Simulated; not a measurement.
**How much do the gradients of WO2 depend on the method?**

Cell: a measured structure from the Crystallography Open Database (COD) whose atoms were relaxed with PBE, the cell held.

Space group P2_1/c (No. 14); a = 5.5635, b = 4.8986, c = 5.6644 Å, β = 120.44°.

```
site  Wyckoff  site symmetry       x       y       z
   W       4e              1  0.7696  0.0066  0.7840
  O5       4e              1  0.8865  0.7800  0.1216
  O9       4e              1  0.6094  0.3017  0.9069
```

One atom of each set is listed.

First run. The numbers come from a DFT calculation (PBE, plane waves and PAW, scalar-relativistic, collinear spin, 420 eV cutoff, Γ-centred 8×8×8 k-points, Fermi–Dirac smearing 0.05 eV). Start moments as typed (μB): 2 on each W, none on the rest.

```json
{"site": "W", "V_zz (10²¹ V/m²)": "-7.93", "η": "0.71"}
{"site": "O5", "V_zz (10²¹ V/m²)": "3.33", "η": "0.59"}
{"site": "O9", "V_zz (10²¹ V/m²)": "-2.83", "η": "0.71"}
```

Second run. The same atoms and settings, except that the functional is PBEsol.

(1) Given the first result, estimate the second.

## Answers

(1) 

```
site   V_zz     η  change of V_zz
   W  -7.39  0.72           +0.54
  O5   3.20  0.56           -0.13
  O9  -2.73  0.70           +0.10
```

The largest change of V_zz is on W, from -7.93 to -7.39. In per cent, |V_zz| changes by -7 on W, -4 on O (all sites that start above 2).

The run finds no gap above 0.1 eV (a metal, or nearly one), so the gradients can move by 10 % or more with the k-mesh. Without spin–orbit coupling the gradients at and beside W can be off by some per cent, at some sites by more. The start moments die out, and the run ends without spin.
For the first run: At this cell the PBE pressure is 6 GPa, so with PBE the cell would grow if it were relaxed.

Timing: of two timed runs behind this (inputs of 12 atoms), the shorter took 89 s of wall time and the longer 4.1 min, on 4 threads of Intel Xeon Platinum 8259CL (Skylake/Cascade Lake). Launch command: `dft run input.yaml --threads 4 --pin off --max-ram 8192MiB --backend cpu --events-out ev --progress --plain --runs-dir out`. The hosts were shared, and the program was a development build.
